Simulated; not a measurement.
## MnO: the effect of functional

MnO:

```
Mn O
1.0
     0.00000    2.22391    2.22391
     2.22391    0.00000    2.22391
     2.22391    2.22391    0.00000
Mn O
1 1
Direct
  0.00000 0.00000 0.00000
  0.50000 0.50000 0.50000
```

The cell is a database's computed one.

Alike in all runs:

- Program: an electronic-structure code
- Task: band structure
- Potentials or basis: all-electron LAPW, scalar-relativistic
- Cutoff: 324 eV (chosen from the basis error)
- Basis error allowed: 0.001 eV/atom
- k mesh: 10 × 10 × 10
- Occupations: fermi-dirac, width 0.05 eV
- Spin: collinear spin, ferromagnetic start
- Starting moments: [4.0, 0.0] μB

| functional | pressure (GPa) | moment (μB) |
| --- | --- | --- |
| PBEsol | ? | ? |
| LDA | -16.6 | 4.60 |
| r2SCAN | 0.1 | 5.00 |
| PBE | 0.1 | 4.79 |

Task: What does the run with functional PBEsol give?

Result: Pressure -7.1 GPa; moment 4.77 μB.

Caveats: a cell with one magnetic atom can't hold antiferromagnetic order, which such compounds often take.

Wall times with 2 atoms in the input: LDA band structure, 13 s; PBE band structure, 13 s; PBEsol band structure, 13 s; r2SCAN band structure, 23 s. They ran on 2 threads of Arm Neoverse V2. This isn't a like-for-like benchmark. The hosts were shared, and the program was a development build.
